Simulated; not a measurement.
SiS2:

```
S Si
1.0
    -2.77961    2.77961    4.33698
     2.77961   -2.77961    4.33698
     2.77961    2.77961   -4.33698
S Si
4 2
Direct
  0.65799 0.62500 0.53299
  0.37500 0.90799 0.03299
  0.87500 0.34201 0.96701
  0.09201 0.12500 0.46701
  0.00000 0.00000 0.00000
  0.75000 0.25000 0.50000
```

The cell comes from a database or a generator and needn't be the stable form of this composition.

Base run:

| Property | Result |
| --- | --- |
| Program | unnamed code |
| Functional | LDA |
| Potentials or basis | all-electron LAPW, scalar-relativistic |
| Cutoff | 251 eV |
| Density cutoff | 1002 eV |
| Basis error allowed | 0.002 eV/atom |
| k mesh | 7 × 7 × 7 |
| Occupations | fermi-dirac, width 0.05 eV |
| Spin | no spin polarisation |

Its results: band gap on the k mesh 3.05 eV, indirect (least direct gap 3.16 eV); pressure -1.6 GPa; largest force 0.059 eV/Å.

Task: After a change of settings the same cell gave: band gap on the k mesh 3.60 eV, indirect (least direct gap 3.71 eV); pressure 0.3 GPa; largest force 0.045 eV/Å. Which change was it?
A. functional from LDA to PBEsol; basis error allowed from 0.002 eV/atom to 0.001 eV/atom
B. functional from LDA to PBEsol
C. functional from LDA to r2SCAN

Result: C.

r2SCAN gives the wider gap, since meta-GGAs in the generalised Kohn-Sham scheme recover part of the derivative discontinuity.

Not every run made on this cell is shown here.

Wall times with 6 atoms in the input: PBEsol single point, 13 s; LDA band structure, 49 s; PBEsol band structure, 54 s; r2SCAN band structure, 54 s. They ran on 4 threads of Intel Xeon 6975P-C (Granite Rapids) or Intel Xeon at 2.5 GHz (Skylake/Cascade Lake). The times give a sense of scale, and aren't a controlled comparison. The hosts were shared, so the times are rough. The program was a development build.
